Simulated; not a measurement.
**Be5Au under pressure: fit and missing row**

Be5Au, F-43m, a = 6.072 Å. The structure is a COD entry; whether it is the stable form wasn't checked. The program: PBEsol, PAW, 420 eV, Γ-centred 10×10×10 mesh on 6 atoms, Gaussian smearing 0.10 eV; no spin polarisation. Cell and atoms are relaxed at each pressure, and no other structure is tried, so the rows at high pressure may lie past a change of phase.

```
V (Å³/atom) P (GPa)
      7.719    40.01
      8.353    20.00
          ?    10.02
      9.030     5.07
      9.205     2.00
      9.329     0.01
      9.462    -2.00
```

Task: Take V0 = 9.329 Å³/atom, count pressures from its P0 = 0.01 GPa, fit the third-order Birch–Murnaghan form to the other rows, and predict the missing volume.

Result: With the Eulerian strain f = ½[(V0/V)^(2/3) − 1] and y = (P − P0)/[3f(1 + 2f)^(5/2)], the form is the line y = B0 + 1.5 B0 (B0′ − 4) f. Rows (f, y): 0.06731, 144.5; 0.03823, 145.0; 0.01098, 145.5; 0.00448, 144.8; -0.00470, 146.0. Means f = 0.02326, y = 145.16; Σ(Δf)² = 0.003450, ΣΔfΔy = -0.05237; the slope is their ratio. y = 145.5 − 15.18 f GPa, so B0 = 145.5 GPa and B0′ = 4 + 2 × (-15.18)/(3 × 145.5) = 3.93. P = 10.02 GPa is met at f = 0.02076 (y = 145.18), so V = V0 (1 + 2f)^(−3/2) = 8.777 Å³/atom. The run gave 8.777 Å³/atom, the same to the digits shown.

The mesh isn't the same in all rows (10×10×10, 12×12×12). Spin–orbit coupling is left out, which can shift energies with elements as heavy as these.

Timing: 7 of the runs behind this (inputs of 6 atoms) took 11 to 27 s of wall time each (median 20 s), on one thread of Arm Neoverse V1 or Arm Neoverse V2. Of these: PBEsol cell relaxation, 20 s. Launch command: `dft run input.yaml --threads 1 --pin off --max-ram 2560MiB --backend cpu --events-out ev --progress --plain --runs-dir out`. The hosts were shared, and the program was a development build.
